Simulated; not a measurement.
# Calculated 123Sb NMR of the central transition for K3Sb

Cell: an entry of the Crystallography Open Database (COD), taken as it stands.

Space group P6_3/mmc (No. 194); a = 6.0250, c = 10.6930 Å, γ = 120.00°.

| site | Wyckoff | site symmetry | x | y | z |
| --- | --- | --- | --- | --- | --- |
| K1 | 2b | -6m2 | 0.0000 | 0.0000 | 0.2500 |
| K3 | 4f | 3m. | 0.3333 | 0.6667 | 0.5830 |
| Sb | 2c | -6m2 | 0.3333 | 0.6667 | 0.2500 |

One atom of each set is listed.

Computed with an electronic-structure code: DFT, PBE, plane waves and PAW, scalar-relativistic, 420 eV cutoff, Γ-centred 7×7×3 k-points, Fermi–Dirac smearing 0.01 eV.

123Sb has I = 7/2 and Q = -692.0 mb (Pyykkö 2018); at 11.7 T its Larmor frequency is ν₀ = 65.0 MHz (from the bare nuclear moment; shielding lowers the observed one by a per cent or two). Only the quadrupole interaction is simulated: positions count from each site's isotropic chemical shift, and shift anisotropy, dipolar and J coupling are left out.

Q: Give C_Q, η, the quadrupolar product P_Q = |C_Q|(1 + η²/3)^½, the second-order isotropic shift and the breadth of the pattern (static powder) for each Sb site.

A: 

```tsv
site	first shell	C_Q (MHz)	η	P_Q (MHz)	δ_QIS (ppm)	breadth (kHz)
Sb	11 K at 3.48–3.91 Å	-47.0	0.00	47.0	-1335	452
```

δ_QIS = −(ν_Q²/30ν₀²)[I(I+1) − 3/4](1 + η²/3) × 10⁶ ppm with ν_Q = 3|C_Q|/[2I(2I−1)]; it falls as 1/B₀² in ppm, and the breadth as 1/B₀ in kHz.

An axis of threefold or higher order runs through Sb, so V_zz lies along it and η is zero.

Without spin–orbit coupling (the program notes it for Sb) the gradients can shift by some per cent, and by up to a factor of two, as the program warns. With these PAW files V_zz is typically within 2 to 3 % of all-electron values, but misses above 10 % occur on Sb. With a gap of 0.5 eV on this mesh, the gradients can still move by some per cent as the k-mesh gets denser.

Cost: the run behind this (8 atoms in its input) took 19 s (wall time) on one thread of Arm Neoverse V2, with a peak memory of 0.62 GiB. Command: `dft run input.yaml --threads 1 --pin off --max-ram 3072MiB --backend cpu --events-out ev --progress --plain --runs-dir out`. The host was shared, so the time is rough. The program was a development build.
